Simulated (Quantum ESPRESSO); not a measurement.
The system is SbSI.

```
I Sb S
1.0
     8.49000    0.00000    0.00000
     0.00000    4.16000    0.00000
     0.00000    0.00000   10.10000
I Sb S
4 4 4
Direct
  0.98500 0.75000 0.67500
  0.01500 0.25000 0.32500
  0.48500 0.75000 0.82500
  0.51500 0.25000 0.17500
  0.38200 0.75000 0.37000
  0.61800 0.25000 0.63000
  0.88200 0.75000 0.13000
  0.11800 0.25000 0.87000
  0.66500 0.75000 0.44000
  0.33500 0.25000 0.56000
  0.16500 0.75000 0.06000
  0.83500 0.25000 0.94000
```

Base run:

```yaml
Program: Quantum ESPRESSO 7.5
Functional: PBEsol
Potentials_or_basis: GBRV 1.5 PBEsol
Cutoff: 612 eV
Density_cutoff: 4898 eV
k_mesh: 3 × 7 × 3
Occupations: fermi-dirac, width 0.05 eV
Spin: no spin polarisation
```

Its results: band gap on the k mesh 1.54 eV, indirect (least direct gap 1.56 eV); pressure -2.6 GPa; largest force 1.060 eV/Å.

Q: The run is repeated on the same cell with these changes: functional from PBEsol to LDA; potentials or basis from GBRV 1.5 PBEsol to GBRV 1.5 LDA. What comes out?

A: Band gap on the k mesh 1.49 eV, indirect (least direct gap 1.51 eV); pressure -3.8 GPa; largest force 1.103 eV/Å.

Caveats: spin-orbit coupling is left out, which moves the levels of the heavy elements; forces of over 1 eV/Å show positions far from the minimum, so gaps and moduli don't describe the material at rest; some levels on the path didn't converge (some runs).

A k mesh can miss the band edges.

Wall times with 12 atoms in the input: LDA band structure, 12 min; PBEsol band structure, 12 min. They ran on 2 MPI ranks of Intel Xeon 6975P-C (Granite Rapids). The times give a sense of scale, and aren't a controlled comparison. The hosts were shared, so the times are rough.
